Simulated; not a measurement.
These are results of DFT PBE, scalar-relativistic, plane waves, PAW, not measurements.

Plane waves to 420 eV, a k mesh through Γ of 9×9×4 on the computed 8-atom cell and Gaussian smearing (0.10 eV); no spin polarisation.

Structure with the computed forces (eV/Å) in the last three columns:

```xyz
8
Lattice="4.9939 0.0000 0.0000 -2.4970 4.3248 0.0000 0.0000 0.0000 10.0925" Properties=species:S:1:pos:R:3:forces:R:3 pbc="T T T" pressure_GPa=2.20
Na    0.0000    2.8832    5.9038    0.0000    0.0000   -0.1580
Na    2.4970    1.4416    0.8576    0.0000    0.0000   -0.1580
Na    0.0000    2.8832    9.2349    0.0000    0.0000    0.1580
Na    2.4970    1.4416    4.1887    0.0000    0.0000    0.1580
Mg    0.0000    0.0000    2.5231    0.0000    0.0000    0.0000
Mg    0.0000    0.0000    7.5694    0.0000    0.0000    0.0000
Pb    0.0000    2.8832    2.5231    0.0000    0.0000    0.0000
Pb    2.4970    1.4416    7.5694    0.0000    0.0000    0.0000
```

Stress tensor (GPa, compression positive):

```
2.74 0.00 0.00
0.00 2.74 0.00
0.00 0.00 1.12
```

Spin–orbit coupling is left out, which can shift energies with elements as heavy as these.

Cost: the PBE single point behind this (8 atoms in its input) needed 29 s of wall time on one thread (processor not recorded). The program was a development build.
